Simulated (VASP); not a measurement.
An input for VASP 6.6.1 (HoN):

File run.py:

```python
from ase.calculators.vasp import Vasp
from ase.dft.bandgap import bandgap
from ase.io import read

atoms = read('HoN.cif')
atoms.set_initial_magnetic_moments([4.0, -2.0, 0.0, 0.0])
calc = Vasp(
    directory='calc',
    xc='pbe',
    pp='PBE',
    setups='recommended',
    prec='Accurate',
    encut=520,
    ediff=1e-06,
    ismear=-1,
    sigma=0.02,
    lreal=False,
    lasph=True,
    nelm=120,
    algo='Normal',
    isif=2,
    lwave=False,
    lcharg=True,
    ispin=2,
    lorbit=11,
    lmaxmix=6,
    ldautype=2,
    ldauprint=1,
    ivdw=21,
    ldau_luj={'Ho': {'L': 3, 'U': 8, 'J': 1.0}},
    kpts=[9, 9, 9],
    gamma=True,
    nbands=26,
)
atoms.calc = calc

print('energy (eV):', atoms.get_potential_energy())
print('free energy (eV):', atoms.get_potential_energy(force_consistent=True))
efermi = calc.get_fermi_level()
print('Fermi level (eV):', efermi)
path = atoms.cell.bandpath(npoints=60, eps=1e-4)
print('path:', path.path)
calc.set(kpts=path.kpts, reciprocal=True, icharg=11, isym=0, lcharg=False)
calc.calculate(atoms)
print('gap on the path (eV):', bandgap(calc, efermi=efermi)[0])
print('direct gap on the path (eV):', bandgap(calc, efermi=efermi, direct=True)[0])
```

Contents of HoN.cif:

```cif
data_HoN
_cell_length_a 6.11949864
_cell_length_b 3.53309419
_cell_length_c 3.53309419
_cell_angle_alpha 90.00000000
_cell_angle_beta 54.73561032
_cell_angle_gamma 90.00000000
_space_group_name_H-M_alt 'P1'
_space_group_name_Hall 'P 1'
_space_group_IT_number 1
loop_
_space_group_symop_operation_xyz
'x,y,z'
loop_
_atom_site_label
_atom_site_type_symbol
_atom_site_symmetry_multiplicity
_atom_site_Wyckoff_symbol
_atom_site_fract_x
_atom_site_fract_y
_atom_site_fract_z
_atom_site_occupancy
Ho1 Ho 1 a 0.0000000000 0.0000000000 0.0000000000 1
Ho2 Ho 1 a 0.5000000000 0.5000000000 0.0000000000 1
N1 N 1 a 0.5000000000 0.0000000000 0.5000000000 1
N2 N 1 a 0.0000000000 0.5000000000 0.5000000000 1
```

Potentials or basis: VASP PAW PBE potentials, release 64 (Ho_3, N), 4f in core.

The run is started by

```sh
$ python run.py
```

Q: What does the program do with it?

A: The run stopped without a result. It printed:

Output:

```text
ase.calculators.calculator.CalculationFailed: vasp in <dir> returned an error: 1 stderr is in vasp.out
```

OUTCAR:

```text
ENCUT = 520.000000
   EDIFF = 1.00e-06
   GGA = PE
   PREC = Accurate
   ISIF = 2
   ISMEAR = -1
   ISPIN = 2
   LORBIT = 11
   NELM = 120
   IVDW = 21
   LASPH = .TRUE.
   LREAL = .FALSE.
```

Among its messages:

```text
Error: missing parameters C6 for the following elements: Ho. Use flag VDW_C6 or VDW_C6au to define C6 for each atomic type in POSCAR! ---->  I REFUSE TO CONTINUE WITH THIS SICK JOB ... BYE!!! <----
```

The VASP run behind this (4 atoms in its input) lasted 5.2 s of wall time on one MPI rank of Intel Xeon Platinum 8559C (Emerald Rapids). The host was shared, so the time is rough.
